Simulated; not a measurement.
A vibration from a frozen displacement in YOF

Level of theory: DFT PBE, scalar-relativistic, plane waves, PAW. Cutoff 420 eV, Γ-centred 6×6×6 k-points, Gaussian smearing of 0.05 eV. No spin polarisation. Energies are free energies at this smearing, counted from the undisturbed cell; pressure is positive in compression.

Reference structure (relaxed at this level; it needn't be the usual structure):

```xyz
6
Lattice="1.9098 1.1026 6.3696 -1.9098 1.1026 6.3696 0.0000 -2.2052 6.3696" Properties=species:S:1:pos:R:3 pbc="T T T"
Y     0.0000    0.0000    4.6020
Y     0.0000    0.0000   14.5069
O     0.0000    0.0000    2.3277
O     0.0000    0.0000   16.7812
F     0.0000    0.0000    7.0717
F     0.0000    0.0000   12.0372
```

Every F atom is moved by x along the Cartesian unit vector (0.000, -0.805, 0.593); the cell and all other atoms stay fixed. The cell's volume is 80.47 Å³; the moved atoms weigh 37.997 u together and the others 209.810 u. Some rows repeat others by symmetry and weren't run.

```csv
x (Å),ΔE (meV/cell),total force on the moved atoms along the move (eV/Å),pressure (GPa)
-0.3000,352.58,2.4235,2.4322
-0.2625,267.98,2.0905,1.8646
-0.2250,195.64,1.7696,1.3717
-0.1875,135.13,1.4590,0.9541
-0.1500,86.10,1.1570,0.6120
-0.1125,48.26,0.8618,0.3459
-0.0750,21.40,0.5716,0.1555
-0.0375,5.34,0.2850,0.0412
0.0000,0.00,0.0000,0.0031
0.0375,5.34,-0.2850,0.0412
0.0750,21.40,-0.5716,0.1555
0.1125,48.26,-0.8618,0.3459
0.1500,86.10,-1.1570,0.6120
0.1875,135.13,-1.4590,0.9541
0.2250,195.64,-1.7696,1.3717
0.2625,267.98,-2.0905,1.8646
0.3000,352.58,-2.4235,2.4322
```

Q: What frequency belongs to this motion?

A: The force constant is k = −dF/dx = 7.599 eV/Å², from the parabola through x = -0.0375, 0 and 0.0375. In every cell the moved atoms swing against the rest, so the mass is μ = m₁m₂/(m₁ + m₂) = 32.171 u, and ν̃ = 521.5 cm⁻¹ × √(|k|/μ) = 253 cm⁻¹. The pattern needn't be a normal mode: ν̃² is then a weighted mean of the squared nonzero frequencies at the zone centre of this cell, taken without macroscopic field, so it lies between the lowest and the highest of them.

Q: How far does the harmonic law reach?

A: At x = -0.300 Å, kx²/2 = 341.97 meV against the computed 352.58 meV (+3.1 %): the well is still close to harmonic there.

Q: The pressure changes with x². What does that say about the frequency under compression?

A: With E = k(V)x²/2, k ∝ V^(−2γ) and x scaling with the cell as V^(1/3), P − P0 = −∂E/∂V = (2γ − 2/3) ΔE/V. At x = 0.0750 Å, V(P − P0) = 80.47 × 0.15241 / 160.2 eV = 76.55 meV and ΔE = 21.40 meV, so γ = 1/3 + V(P − P0)/(2ΔE) = 2.12. This is the Grüneisen parameter of the motion under uniform scaling of the cell: shrinking the cell evenly by 1 % in volume raises the frequency by about 2.12 %.

Cost: 9 runs of about 0.47 core-minutes in all, on AMD EPYC 9R45 (Zen 5) (shared hosts).